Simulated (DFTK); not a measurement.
# HgS (Fm-3m) in DFTK: reference runs

How does HgS come out in PBE? The cell is run as given.

All numbers are computed with DFTK 0.8.2; they aren't measurements. Logs are shortened: lines on timing, memory, paths and dates and some standing lists are left out, and cuts for length are marked.

## (1) Starting point

The structure is cubic, space group Fm-3m (No. 225). The conventional cell has a = 5.582 Å, b = 5.582 Å, c = 5.582 Å, α = 90.00°, β = 90.00°, γ = 90.00°. Hg (site symmetry m-3m) has 6 S at 2.79 Å as nearest neighbours. Around S (site symmetry m-3m) lie 6 Hg at 2.79 Å.

Measurements of this composition are mostly on another form, of space group No. 152.

## (2) Single point, PBE

run.jl

```julia
using DFTK
using PseudoPotentialData
using Unitful, UnitfulAtomic
using LinearAlgebra, Printf
include("save.jl")
disable_threading()

# lattice vectors are the columns
lattice = austrip(1u"Å") * [           0.0       2.790765       2.790765;
                 2.790765            0.0       2.790765;
                 2.790765       2.790765            0.0]
symbols   = [:Hg, :S]
positions = [[0.0, 0.0, 0.0],
             [0.5, 0.5, 0.5]]
pseudopotentials = PseudoFamily("dojo.nc.sr.pbe.v0_4_1.standard.upf")
elements = Dict(s => ElementPsp(s, pseudopotentials) for s in unique(symbols))
atoms    = [elements[s] for s in symbols]

build_model(lattice, positions; symmetries=true) =
    model_DFT(lattice, atoms, positions;
              functionals=PBE(),
              temperature=austrip(0.05u"eV"),
              smearing=Smearing.FermiDirac(),
              symmetries)
Ecut  = 39.0  # hartree
kgrid = [8, 8, 8]
tol   = 1e-6
to_GPa = ustrip(uconvert(u"GPa", 1u"hartree/bohr^3"))

model = build_model(lattice, positions)
basis = PlaneWaveBasis(model; Ecut, kgrid)
display(basis)
scfres = self_consistent_field(basis;
                               tol,
                               nbandsalg=AdaptiveBands(model; n_bands_converge=18))
display(scfres.energies)
@printf "Fermi level: %.6f eV\n" ustrip(auconvert(u"eV", something(scfres.εF, NaN)))
forces = compute_forces_cart(scfres)
println("Forces (eV/Å)")
for (s, f) in zip(symbols, forces)
    @printf "%-3s %12.6f %12.6f %12.6f\n" s ustrip.(auconvert.(u"eV/Å", f))...
end
stress = compute_stresses_cart(scfres)
println("Stress (GPa)")
display(round.(stress * to_GPa; digits=4))
println("Levels at the first k-point (eV): ", round.(ustrip.(auconvert.(u"eV", scfres.eigenvalues[1][1:scfres.n_bands_converge])); digits=4))
save_scf!(scfres; forces, stress)
```

Potentials or basis: dojo.nc.sr.pbe.v0_4_1.standard.upf (PBE).

Run with:

```sh
> julia --threads=1 run.jl  # save.jl only writes the numbers to a file and isn't shown; printed stress counts tension as positive; times include loading and compiling
```

What it wrote:

```text
PlaneWaveBasis discretization:

    Ecut                 : 39.0 Ha
    fft_size             : (45, 45, 45), 91125 total points
    kgrid                : MonkhorstPack([8, 8, 8])
    num.   red. kpoints  : 512
    num. irred. kpoints  : 29

    Discretized Model(gga_x_pbe+gga_c_pbe, 3D):
        lattice (in Bohr)    : [0         , 5.27378   , 5.27378   ]
                               [5.27378   , 0         , 5.27378   ]
                               [5.27378   , 5.27378   , 0         ]
        unit cell volume     : 293.36 Bohr³

        atoms                : HgS
        pseudopot. family    : PseudoFamily("dojo.nc.sr.pbe.v0_4_1.standard.upf")

        num. electrons       : 26
        spin polarization    : none
        temperature          : 0.0018375 Ha
        smearing             : DFTK.Smearing.FermiDirac()

        terms                : Kinetic()
                               AtomicLocal()
                               AtomicNonlocal()
                               Ewald(nothing)
                               PspCorrection()
                               Hartree()
                               Xc(gga_x_pbe, gga_c_pbe)
                               Entropy()
n     Energy            log10(ΔE)   log10(Δρ)   Diag   Δtime
---   ---------------   ---------   ---------   ----   ------
  1   -177.6184967434                   -0.97    5.4    14.4s
  2   -177.6467293936       -1.55       -1.31    1.4    6.81s
  3   -177.6545858353       -2.10       -1.85    3.2    9.18s
  4   -177.6547675537       -3.74       -2.33    1.9    7.01s
  5   -177.6547762961       -5.06       -2.98    2.1    8.20s
  6   -177.6547767404       -6.35       -3.24    2.4    8.12s
  7   -177.6547772342       -6.31       -4.16    1.9    7.31s
  8   -177.6547772456       -7.95       -4.49    2.6    8.64s
  9   -177.6547772461       -9.27       -5.13    1.7    6.93s
 10   -177.6547772462      -10.12       -5.88    2.5    8.65s
 11   -177.6547772462      -11.69       -6.40    2.9    8.83s
Energy breakdown (in Ha):
    Kinetic             51.5056703
    AtomicLocal         -149.2665362
    AtomicNonlocal      7.6219258
    Ewald               -107.1591487
    PspCorrection       3.5002290
    Hartree             46.8982639
    Xc                  -30.7548551
    Entropy             -0.0003262

    total               -177.654777246203
Fermi level: 6.596749 eV
Forces (eV/Å)
Hg      0.000000     0.000000     0.000000
S      -0.000000    -0.000000     0.000000
Stress (GPa)
3×3 StaticArraysCore.SMatrix{3, 3, Float64, 9} with indices SOneTo(3)×SOneTo(3):
 0.7275  0.0     0.0
 0.0     0.7275  0.0
 0.0     0.0     0.7275
Levels at the first k-point (eV): [-107.7067, -56.0357, -56.0357, -56.0357, -6.553, 0.4462, 0.4462, 0.4462, 0.4509, 0.4509, 5.3592, 5.3592, 5.3592, 5.7084, 16.1438, 16.1438, 16.1438, 17.3943]
```

It took 3.3 min on 1 thread of Intel Xeon Platinum 8259CL at 2.50GHz (Skylake/Cascade Lake), shared host; peak memory 1.7 GiB.

Results:

- Free energy: -4834.2328 eV
- Pressure: -0.7 GPa
- Band gap on the k mesh: none (metal or under the smearing width)
